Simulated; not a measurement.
The system is ScF3.

```
CELL_PARAMETERS angstrom
4.01245 0.00000 0.00000
0.00000 4.01245 0.00000
0.00000 0.00000 4.01245
ATOMIC_POSITIONS crystal
Sc 0.00000 0.00000 0.00000
F 0.00000 0.00000 0.50000
F 0.00000 0.50000 0.00000
F 0.50000 0.00000 0.00000
```

Base run:

| Property | Result |
| --- | --- |
| Program | unnamed code |
| Functional | r2SCAN |
| Potentials or basis | built-in PAW |
| Cutoff | 500 eV (not typed: the program's choice for these potentials) |
| k mesh | 7 × 7 × 7 |
| Occupations | fermi-dirac, width 0.05 eV |
| Spin | no spin polarisation |
| Hubbard terms | Sc d U = 5 eV |

Its results: band gap on the k mesh 8.42 eV, indirect (least direct gap 8.94 eV); pressure 5.4 GPa.

Q: The run is repeated on the same cell with these changes: hubbard terms from Sc d U = 5 eV to Sc d U = 1 eV. What comes out?

A: Band gap on the k mesh 7.33 eV, indirect (least direct gap 7.83 eV); pressure 2.1 GPa.

Caveats: odd divisions of the mesh miss points on the zone boundary, where band edges often lie, so the gap on the mesh can be too wide; the PAW data sets come from PBE, with cores solved anew for the run's functional, which leaves a small shift of forces and pressure; the density of states is complete only up to the lowest level of the last band computed.

A k mesh can miss the band edges.

Timing: two timed runs behind this (inputs of 4 atoms) took 6.2 s of wall time each, on 2 threads of Arm Neoverse V1. Launch command: `dft run input.yaml --threads 2 --pin off --max-ram 5632MiB --backend cpu --events-out ev --progress --plain --runs-dir out`. The hosts were shared, and the program was a development build.
